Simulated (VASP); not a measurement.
# MgO (a cell with a defect) in VASP: notebook

One crystal, MgO (a cell with a defect), is run at these levels: PBE, HSE06; tasks: relaxation of the atoms, single point.

Everything below comes from runs of VASP 6.6.1. Logs are shortened: lines on timing, memory, paths and dates and some standing lists are left out, and cuts for length are marked.

### 1 The structure

The cell holds a defect, 30 atoms: a = 7.352 Å, b = 7.352 Å, c = 7.352 Å, α = 109.47°, β = 109.47°, γ = 109.47°.

### 2 Relaxation of the atoms, PBE

File INCAR:

```
SYSTEM = MgO
  PREC = Normal
  ENCUT = 450
  EDIFF = 1E-6
  ISMEAR = 0
  SIGMA = 0.01
  LREAL = Auto
  LASPH = .True.
  NELM = 80
  ALGO = Normal
  ISIF = 2
  LWAVE = .False.
  LCHARG = .False.
  GGA = PE
  IBRION = 2
  NSW = 70
  EDIFFG = -0.025
  ICORELEVEL = 1
  NELECT = 122.0
  ISYM = 0
  KPAR = 4
  NCORE = 2
```

File KPOINTS:

```
Automatic mesh
0
Monkhorst
  2 2 2
  0 0 0
```

File POSCAR:

```
MgO
1.0
   -4.2449620000      4.2449620000     -4.2449620000
    4.2449620000      4.2449620000      4.2449620000
    4.2449620000     -4.2449620000     -4.2449620000
Mg O
15 15
Direct
    0.2500000000      0.0000000000      0.7500000000
    0.0003315400      0.2497110500      0.7413208600
    0.5000000000      0.0000000000      0.5000000000
    0.7500000000      0.5000000000      0.7500000000
    0.2481761400      0.2624821600      0.5126654000
    0.4917460000      0.7660548900      0.7506010400
    0.7500000000      0.0000000000      0.2500000000
    0.5000000000      0.2500000000      0.2500000000
    0.7500000000      0.7500000000      0.5000000000
    0.0000000000      0.0000000000      0.0000000000
    0.2500000000      0.5000000000      0.2500000000
    0.0000000000      0.7500000000      0.2500000000
    0.7500000000      0.2500000000      0.0000000000
    0.5064096900      0.5013349000      0.0176254700
    0.2475639400      0.7455862800      0.9997864700
    0.0000000000      0.7500000000      0.7500000000
    0.5000000000      0.5000000000      0.5000000000
    0.7500000000      0.0000000000      0.7500000000
    0.2500000000      0.7500000000      0.5000000000
    0.5000000000      0.2500000000      0.7500000000
    0.0000000000      0.0000000000      0.5000000000
    0.7500000000      0.5000000000      0.2500000000
    0.5000000000      0.7500000000      0.2500000000
    0.7500000000      0.2500000000      0.5000000000
    0.0000000000      0.5000000000      0.0000000000
    0.2500000000      0.0000000000      0.2500000000
    0.0000000000      0.2500000000      0.2500000000
    0.7500000000      0.7500000000      0.0000000000
    0.5000000000      0.0000000000      0.0000000000
    0.2500000000      0.2500000000      0.0000000000
```

Potentials or basis: VASP PAW PBE potentials, release 64 (Mg, O).

On the command line:

```
$ cat potpaw_PBE.64/Mg/POTCAR potpaw_PBE.64/O/POTCAR > POTCAR
$ mpirun -np 8 vasp_std > vasp.out
```

OUTCAR:

```text
SYSTEM = MgO
   PREC = Normal
   ENCUT = 450
   EDIFF = 1E-6
   ISMEAR = 0
   LREAL = Auto
   LASPH = .True.
   NELM = 80
   ISIF = 2
   GGA = PE
   IBRION = 2
   NSW = 70
   EDIFFG = -0.025
   NELECT = 122.0
   ISYM = 0

 ion  position               nearest neighbor table
   1  0.250  0.000  0.750-  16 2.12  19 2.12  20 2.12  21 2.12  29 2.12  30 2.12   6 2.86   2 3.00
                            13 3.00   9 3.00  10 3.00   3 3.00  12 3.00   8 3.00   5 3.00  14 3.01
   2  0.000  0.250  0.741-  21 2.08  24 2.09  30 2.16  18 2.16  25 2.16   5 2.86   7 2.95  15 2.98
                             1 3.00   9 3.00   3 3.00   4 3.01  14 3.04  10 3.05  11 3.05  13 3.06
   3  0.500  0.000  0.500-  18 2.12  19 2.12  20 2.12  23 2.12  24 2.12  26 2.12   6 2.91   4 3.00
                            11 3.00  12 3.00   9 3.00  13 3.00   1 3.00   7 3.00   8 3.00  15 3.00
   4  0.750  0.500  0.750-  16 2.12  17 2.12  20 2.12  24 2.12  25 2.12  28 2.12  15 2.99  10 3.00
                             3 3.00  13 3.00   9 3.00   8 3.00  12 3.00   2 3.01   5 3.01  14 3.07
   5  0.248  0.262  0.513-  21 2.12  27 2.12  20 2.13  17 2.13  26 2.24   2 2.86   7 2.99   1 3.00
                            11 3.00   4 3.01   6 3.02  14 3.03  12 3.08  10 3.08   3 3.09   8 3.09
   6  0.492  0.766  0.751-  29 2.02  19 2.02  18 2.10  28 2.23  17 2.23   1 2.86  13 2.91   3 2.91
                            15 2.97   7 3.00  11 3.01   5 3.02  10 3.05   9 3.06   4 3.15  14 3.19
   7  0.750  0.000  0.250-  21 2.12  23 2.12  24 2.12  27 2.12  28 2.12  29 2.12   2 2.95   5 2.99
                            14 3.00   8 3.00   9 3.00  10 3.00  12 3.00  13 3.00   3 3.00   6 3.00
   8  0.500  0.250  0.250-  17 2.12  22 2.12  24 2.12  26 2.12  29 2.12  30 2.12  14 2.90   9 3.00
                            10 3.00  11 3.00  13 3.00   4 3.00   7 3.00   1 3.00   3 3.00  15 3.03
   9  0.750  0.750  0.500-  16 2.12  17 2.12  18 2.12  21 2.12  22 2.12  23 2.12  14 2.90   2 3.00
[... 14 lines left out ...]
  17  0.500  0.500  0.500-   4 2.12   8 2.12   9 2.12  11 2.12   5 2.13   6 2.23
  18  0.750  0.000  0.750-   6 2.10   3 2.12   9 2.12  10 2.12  13 2.12   2 2.16
  19  0.250  0.750  0.500-   6 2.02   3 2.12   1 2.12  11 2.12  12 2.12
  20  0.500  0.250  0.750-   1 2.12   3 2.12   4 2.12  13 2.12   5 2.13  14 2.18
  21  0.000  0.000  0.500-   2 2.08   5 2.12   1 2.12   7 2.12   9 2.12  12 2.12
  22  0.750  0.500  0.250-  14 2.03   9 2.12  12 2.12  13 2.12   8 2.12
  23  0.500  0.750  0.250-  14 2.07  15 2.12   9 2.12  11 2.12   3 2.12   7 2.12
  24  0.750  0.250  0.500-   2 2.09   3 2.12   4 2.12   7 2.12   8 2.12
  25  0.000  0.500  0.000-  15 2.09  11 2.12  12 2.12  13 2.12   4 2.12   2 2.16
  26  0.250  0.000  0.250-   3 2.12   8 2.12  10 2.12  12 2.12  15 2.13   5 2.24
  27  0.000  0.250  0.250-   5 2.12   7 2.12  10 2.12  11 2.12  13 2.12
  28  0.750  0.750  0.000-   4 2.12   7 2.12  10 2.12  12 2.12  14 2.17   6 2.23
  29  0.500  0.000  0.000-   6 2.02   1 2.12   7 2.12   8 2.12  13 2.12  15 2.15
  30  0.250  0.250  0.000-  14 2.08   8 2.12  10 2.12  11 2.12   1 2.12   2 2.16

IMPORTANT INFORMATION: All symmetrisations will be switched off!
NOSYMM: (Re-)initialisation of all symmetry stuff for point group C_1.

----------------------------------------------------------------------------------------

                                     Primitive cell

  volume of cell :     305.9718

  direct lattice vectors                    reciprocal lattice vectors
    -4.244962000  4.244962000 -4.244962000     0.000000000  0.117786685 -0.117786685
     4.244962000  4.244962000  4.244962000     0.117786685  0.117786685  0.000000000
     4.244962000 -4.244962000 -4.244962000     0.117786685  0.000000000 -0.117786685

  length of vectors
     7.352489860  7.352489860  7.352489860     0.166575527  0.166575527  0.166575527

  position of ions in fractional coordinates (direct lattice)
     0.250000000  0.000000000  0.750000000
     0.000331540  0.249711050  0.741320860
     0.500000000  0.000000000  0.500000000
     0.750000000  0.500000000  0.750000000
     0.248176140  0.262482160  0.512665400
     0.491746000  0.766054890  0.750601040
[... 22 lines left out ...]
     0.500000000  0.000000000  0.000000000
     0.250000000  0.250000000  0.000000000

  ion indices of the primitive-cell ions
   primitive index   ion index
                 1           1
                 2           2
                 3           3
                 4           4
                 5           5
                 6           6
[... 22 lines left out ...]
                29          29
                30          30

----------------------------------------------------------------------------------------

 KPOINTS: Automatic mesh

Automatic generation of k-mesh.
 Grid dimensions read from file:
 generate k-points for:    2    2    2

 Generating k-lattice:

  Cartesian coordinates                     Fractional coordinates (reciprocal lattice)
     0.000000000  0.058893342 -0.058893342     0.500000000  0.000000000  0.000000000
     0.058893342  0.058893342  0.000000000     0.000000000  0.500000000  0.000000000
     0.058893342  0.000000000 -0.058893342     0.000000000  0.000000000  0.500000000

  Length of vectors
     0.083287763  0.083287763  0.083287763

  Shift w.r.t. Gamma in fractional coordinates (k-lattice)
     0.500000000  0.500000000  0.500000000

 Subroutine IBZKPT returns following result:
[... 20 lines left out ...]
   ISTART =      0    job   : 0-new  1-cont  2-samecut
   ICHARG =      2    charge: 1-file 2-atom 10-const
   ISPIN  =      1    spin polarized calculation?
   LNONCOLLINEAR =      F non collinear calculations
   LSORBIT =      F    spin-orbit coupling
   LASPH  =      T    aspherical Exc in radial PAW
   ENCUT  =  450.0 eV  33.07 Ry    5.75 a.u.  12.72 12.72 12.72*2*pi/ulx,y,z
   NELM   =     80;   NELMIN=  2; NELMDL= -5     # of ELM steps
   EDIFF  = 0.1E-05   stopping-criterion for ELM
   LREAL  =      T    real-space projection
   EDIFFG = -.3E-01   stopping-criterion for IOM
   NSW    =     70    number of steps for IOM
   IBRION =      2    ionic relax: 0-MD 1-quasi-New 2-CG
   NFREE  =      1    steps in history (QN), initial steepest desc. (CG)
   ISIF   =      2    stress and relaxation
   ISYM   =      0    0-nonsym 1-usesym 2-fastsym
   POTIM  = 0.5000    time-step for ionic-motion
   TEBEG  =    0.0;   TEEND  =   0.0 temperature during run
   PSTRESS=    0.0 pullay stress
   NELECT =     122.0000    total number of electrons
   NUPDOWN=      -1.0000    fix difference up-down
   EMIN   =  10.00;   EMAX   =-10.00  energy-range for DOS
   EFERMI =   0.00;   METHOD = LEGACY
   ISMEAR =     0;   SIGMA  =   0.01  broadening in eV -4-tet -1-fermi 0-gaus
   EFERMI_NEDOS =   21; number of points for ismear=-14 and -15
   IALGO  =     38    algorithm
   IMIX   =      4    mixing-type and parameters
     AMIX     =   0.40;   BMIX     =  1.00
     AMIX_MAG =   1.60;   BMIX_MAG =  1.00
  volume/ion in A,a.u.               =      10.20        68.83
  Fermi-wavevector in a.u.,A,eV,Ry     =   1.204946  2.277018 19.754234  1.451895
  Thomas-Fermi vector in A             =   2.340657
   LORBIT       =      0    0 simple, 1 ext, 2 COOP (PROOUT), +10 PAW based schemes
   GGA     = PE    functional components
   LHFCALC =     F    Hartree Fock is set to
   AEXX    =    0.0000 exact exchange contribution
   IVDW    =     0    specifies the selected vdW correction
   LEPSILON=     F    determine dielectric tensor
   LRPA    =     F    only Hartree local field effects (RPA)
 conjugate gradient relaxation of ions
 non-spin polarized calculation
 Gauss-broadening in eV      SIGMA  =   0.01
  energy-cutoff  :      450.00
  volume of cell :      305.97
 maximum number of plane-waves:      6643
   NGX = 25   NGY = 25   NGZ = 25

--------------------------------------- Ionic step        1  -------------------------------------------

 number of electron     121.9999551 magnetization

 Free energy of the ion-electron system (eV)
  ---------------------------------------------------
  ext. energy  EPLUGINS =         0.00000000
  ---------------------------------------------------
  free energy    TOTEN  =      -163.46177931 eV

  energy without entropy =     -163.46177931  energy(sigma->0) =     -163.46177931

------------------------ aborting loop because EDIFF is reached ----------------------------------------

  FORCE on cell =-STRESS in cart. coord.  units (eV):
  Direction    XX          YY          ZZ          XY          YZ          ZX
  --------------------------------------------------------------------------------------
  -------------------------------------------------------------------------------------
  Total       14.8732249     14.5468209     13.9403788     -0.0628266      0.2026819     -0.1151242
  in kB       77.8815014     76.1723341     72.9967872     -0.3289827      1.0613144     -0.6028315
  external PRESSURE =      75.6835409 kB  Pullay stress =       0.0000000 kB
[... 173 lines left out ...]
  FREE ENERGIE OF THE ION-ELECTRON SYSTEM (eV)
  ---------------------------------------------------
  free  energy   TOTEN  =      -164.4156931389 eV

  energy  without entropy=     -164.4156931389  energy(sigma->0) =     -164.41569314

[... ionic steps 4 to 9 ...]

--------------------------------------- Ionic step       10  -------------------------------------------

 number of electron     121.9999706 magnetization

------------------------ aborting loop because EDIFF is reached ----------------------------------------
[... 123 lines left out ...]
--------------------------------------- Ionic step       12  -------------------------------------------

 number of electron     121.9999705 magnetization

 Free energy of the ion-electron system (eV)
  ---------------------------------------------------
  ext. energy  EPLUGINS =         0.00000000
  ---------------------------------------------------
  free energy    TOTEN  =      -164.52155875 eV

  energy without entropy =     -164.52155875  energy(sigma->0) =     -164.52155875

 the core state eigenenergies are
   1-  1s  -1249.8410  2s    -70.2690  2p    -37.0230
   2-  1s  -1249.8468  2s    -70.2947  2p    -37.0480
   3-  1s  -1248.9662  2s    -69.5868  2p    -36.3375
   4-  1s  -1249.8390  2s    -70.2676  2p    -37.0215
   5-  1s  -1249.8517  2s    -70.2981  2p    -37.0514
   6-  1s  -1249.8469  2s    -70.2947  2p    -37.0480
   7-  1s  -1249.8402  2s    -70.2680  2p    -37.0220
   8-  1s  -1249.7904  2s    -70.2360  2p    -36.9897
   9-  1s  -1249.7903  2s    -70.2363  2p    -36.9900
  10-  1s  -1248.9646  2s    -69.5855  2p    -36.3362
  11-  1s  -1249.8403  2s    -70.2683  2p    -37.0222
  12-  1s  -1249.7923  2s    -70.2376  2p    -36.9913
  13-  1s  -1249.7864  2s    -70.2328  2p    -36.9865
  14-  1s  -1249.1393  2s    -69.7018  2p    -36.4528
  15-  1s  -1249.8530  2s    -70.2990  2p    -37.0524
  16-  1s   -500.2462
  17-  1s   -500.9901
  18-  1s   -500.6352
  19-  1s   -500.2459
  20-  1s   -500.6211
  21-  1s   -500.9909
  22-  1s   -500.1916
  23-  1s   -500.6204
  24-  1s   -500.2448
  25-  1s   -500.9923
  26-  1s   -500.6365
  27-  1s   -500.2443
  28-  1s   -500.6218
  29-  1s   -500.9898
  30-  1s   -500.6215

 E-fermi :   5.2521     XC(G=0): -10.7310

 val. band max:        5.1946810796   @ k =   0.2500   0.2500  -0.2500
 cond. band min:       8.2190772196   @ k =   0.2500   0.2500  -0.2500
 fundamental gap:      3.0243961400
 Fermi energy:         5.2521434749

 k-point     1 :       0.2500    0.2500    0.2500
  band No.  band energies     occupation
      1     -14.2216      2.00000
      2     -14.2204      2.00000
      3     -14.1733      2.00000
      4     -14.0396      2.00000
      5     -13.5543      2.00000
      6     -13.5534      2.00000
[... 293 lines left out ...]
     72      11.8681      0.00000
     73      12.2106      0.00000
 [bands above 73 left out]

------------------------ aborting loop because EDIFF is reached ----------------------------------------

  FORCE on cell =-STRESS in cart. coord.  units (eV):
  Direction    XX          YY          ZZ          XY          YZ          ZX
  --------------------------------------------------------------------------------------
  -------------------------------------------------------------------------------------
  Total       15.5135893     15.5678525     13.4845899     -0.0086068      0.0076747      0.0155201
  in kB       81.2346775     81.5188189     70.6101141     -0.0450682      0.0401875      0.0812689
  external PRESSURE =      77.7878702 kB  Pullay stress =       0.0000000 kB
[... 45 lines left out ...]
  FREE ENERGIE OF THE ION-ELECTRON SYSTEM (eV)
  ---------------------------------------------------
  free  energy   TOTEN  =      -164.5215587522 eV

  energy  without entropy=     -164.5215587522  energy(sigma->0) =     -164.52155875

 reached required accuracy - stopping structural energy minimisation
```

Wall time 3.3 min (8 MPI ranks of Intel Xeon Platinum 8259CL at 2.50GHz (Skylake/Cascade Lake), shared host); peak memory 0.21 GiB.

Results:

```
Free energy                  : -164.5216 eV
Energy gained by relaxing    : 35.3 meV/atom
Ionic steps                  : 12
Largest force after relaxing : 0.016 eV/Å
```

Forces in eV/Å, atoms in the order of the input:
```
Mg   0.000  0.001  0.000
Mg  -0.001  0.006 -0.003
Mg  -0.001 -0.002 -0.007
Mg  -0.001  0.001  0.001
Mg   0.001  0.000 -0.009
Mg   0.003 -0.003 -0.001
Mg  -0.001  0.003 -0.003
Mg  -0.001  0.005  0.006
Mg   0.001 -0.002  0.006
Mg   0.000 -0.003  0.003
Mg  -0.003  0.002 -0.004
Mg   0.003  0.002  0.006
Mg  -0.004 -0.005  0.008
Mg   0.001  0.000 -0.006
Mg   0.012  0.001 -0.010
O    0.006  0.001 -0.002
O    0.001 -0.005  0.003
O   -0.002  0.001  0.002
O   -0.003 -0.001  0.001
O   -0.009 -0.003 -0.005
O    0.001  0.001  0.004
O   -0.003  0.003  0.005
O   -0.003  0.000 -0.002
O   -0.005  0.000 -0.001
O    0.005 -0.002  0.000
O    0.000  0.002 -0.001
O    0.000  0.002  0.001
O   -0.002 -0.003  0.001
O    0.002 -0.002  0.002
O    0.000  0.000  0.003
```

The path:
```tsv
step	energy change (eV)	largest force (eV/Å)	pressure (GPa)
1	0.0000	1.7876	7.57
2	-0.9224	0.7327	7.44
3	-0.9539	0.6869	7.58
4	-1.0164	0.3741	7.62
5	-1.0363	0.2578	7.70
6	-1.0526	0.1107	7.76
7	-1.0536	0.1074	7.79
8	-1.0579	0.0572	7.78
9	-1.0588	0.0391	7.79
10	-1.0595	0.0253	7.78
11	-1.0595	0.0288	7.78
12	-1.0598	0.0158	7.78
```

Final structure:
```yaml
crystal:
  lattice:
    - [-4.24496, 4.24496, -4.24496]
    - [4.24496, 4.24496, 4.24496]
    - [4.24496, -4.24496, -4.24496]
  atoms:
    - { symbol: Mg, position: [0.24520, 0.99008, 0.74608] }
    - { symbol: Mg, position: [0.99708, 0.25188, 0.74681] }
    - { symbol: Mg, position: [0.50029, 0.00095, 0.50131] }
    - { symbol: Mg, position: [0.75588, 0.50080, 0.74608] }
    - { symbol: Mg, position: [0.24573, 0.25236, 0.49819] }
    - { symbol: Mg, position: [0.49486, 0.74959, 0.74682] }
    - { symbol: Mg, position: [0.75570, 0.01136, 0.25670] }
    - { symbol: Mg, position: [0.51170, 0.25724, 0.25611] }
    - { symbol: Mg, position: [0.75528, 0.74417, 0.49951] }
    - { symbol: Mg, position: [0.00062, 0.00092, 0.00157] }
    - { symbol: Mg, position: [0.24523, 0.50090, 0.25675] }
    - { symbol: Mg, position: [0.99870, 0.74420, 0.25608] }
    - { symbol: Mg, position: [0.75531, 0.25746, 0.01277] }
    - { symbol: Mg, position: [0.49497, 0.50072, 0.99580] }
    - { symbol: Mg, position: [0.24576, 0.74902, 0.99489] }
    - { symbol: O, position: [0.00054, 0.76452, 0.76518] }
    - { symbol: O, position: [0.50225, 0.50106, 0.49994] }
    - { symbol: O, position: [0.75075, 0.00116, 0.75199] }
    - { symbol: O, position: [0.26435, 0.76460, 0.50147] }
    - { symbol: O, position: [0.50078, 0.24987, 0.75055] }
    - { symbol: O, position: [0.99884, 0.99765, 0.49997] }
    - { symbol: O, position: [0.73383, 0.50074, 0.23470] }
    - { symbol: O, position: [0.50049, 0.75205, 0.25269] }
    - { symbol: O, position: [0.73677, 0.23704, 0.50145] }
    - { symbol: O, position: [0.99899, 0.50087, 0.00271] }
    - { symbol: O, position: [0.25067, 0.00110, 0.25191] }
    - { symbol: O, position: [0.00054, 0.23716, 0.23777] }
    - { symbol: O, position: [0.75196, 0.75233, 0.00175] }
    - { symbol: O, position: [0.50178, 0.00371, 0.00276] }
    - { symbol: O, position: [0.24937, 0.24965, 0.00170] }
```

Core levels (eV, on the scale of the bands):
| atom | levels |
| --- | --- |
| 1 Mg | 1s -1249.8, 2s -70.3, 2p -37.0 |
| 2 Mg | 1s -1249.8, 2s -70.3, 2p -37.0 |
| 3 Mg | 1s -1249.0, 2s -69.6, 2p -36.3 |
| 4 Mg | 1s -1249.8, 2s -70.3, 2p -37.0 |
| 5 Mg | 1s -1249.9, 2s -70.3, 2p -37.1 |
| 6 Mg | 1s -1249.8, 2s -70.3, 2p -37.0 |

Caveat: the k mesh is coarse (spacing up to 0.52 Å⁻¹), so the values aren't converged; the cell is charged against a uniform background, so pressure and absolute levels hang on convention; the cutoff is under 1.25 times the usual one of these potentials, so pressure, stress and relaxed cells hold a basis-set (Pulay) error.

(Part 1 of 2 ends here.)
